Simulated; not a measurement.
Theory: DFT PBE, scalar-relativistic, plane waves, PAW. Settings: cutoff 420 eV, Γ-centred meshes spaced at most about 0.3 Å⁻¹, and about 0.25 Å⁻¹ or finer for metals (2π included), Gaussian smearing. No spin polarisation.

These are static total energies at zero pressure.

Two relaxed structures of SiRu2:

A.

Space group F-43m (No. 216). a = 5.740 Å, b = 5.740 Å, c = 5.740 Å, α = 90.00°, β = 90.00°, γ = 90.00°
```tsv
atom	site	symmetry	x	y	z
Si	4a	-43m	0.0000	0.0000	0.0000
Ru	4c	-43m	0.2500	0.2500	0.2500
Ru	4b	-43m	0.5000	0.0000	0.0000
```

B.

Space group P-6m2 (No. 187). a = 2.829 Å, b = 2.829 Å, c = 6.107 Å, α = 90.00°, β = 90.00°, γ = 120.00°
```csv
atom,site,symmetry,x,y,z
Si,1f,-6m2,0.6667,0.3333,0.5000
Ru,2h,3m.,0.3333,0.6667,0.2093
```

Question: Which form is favoured at zero pressure, and by what margin per atom?

Answer: B is lower, by 39 meV/atom. A has space group F-43m (No. 216), 15.8 Å³/atom and no gap on its mesh; B has space group P-6m2 (No. 187), 14.1 Å³/atom and no gap. Counting Si atoms around Ru (those within 1.25 times the shortest such distance or 1.15 times the sum of covalent radii; a slash parts the counts of unlike sites), A has Ru 4/6 and B has Ru 3. The denser one is the lower, and pressure would at first widen the difference. In A, around Si lie 4 Ru at 2.49 Å and 6 Ru at 2.87 Å; around Ru on its first site lie 4 Ru at 2.49 Å and 4 Si at 2.49 Å; Ru on its second site is surrounded by 4 Ru at 2.49 Å and 6 Si at 2.87 Å. In B, Si is surrounded by 6 Ru at 2.41 Å and 6 Si at 2.83 Å; Ru has 3 Si at 2.41 Å, 1 Ru at 2.56 Å and 6 Ru at 2.83 Å. Both come from invented guesses. Shaken at random and relaxed again, A came back. The lowest form computed isn't among them: it has space group Pnma (No. 62), 13.3 Å³/atom, is reached from a Materials Project cell and lies 0.37 eV/atom below the best shown.

Cells without such a test can be saddle points. Some candidate types were left out of the draw beforehand, so a known form may be missing.

B is favoured over A, but this is a ranking of two poor competitors: the Pnma form lies 0.37 eV/atom below B, a gap far larger than the 39 meV/atom between the two. That agrees with experiment, where Ru2Si adopts an orthorhombic Pnma structure of the Co2Si type.

Across the three forms, energy falls as volume falls, as expected for a metal-rich silicide held together by Ru d–Si p hybridisation and metallic Ru–Ru bonding. A is a half-Heusler arrangement with one tetrahedral site empty. Such an open framework usually pays off when the electron count opens a gap, which doesn't happen here. In B, Si sits in a trigonal prism of Ru with Ru–Si contacts of 2.41 Å, shorter than the 2.49 Å in A, which suggests stronger hybridisation. The Si–Si distance of 2.83 Å is too long for a normal covalent bond and probably adds little.

Since Pnma is also the densest, modest compression would not bring B or A closer to stability. Stability against separation into Ru and Si-richer silicides remains undetermined.
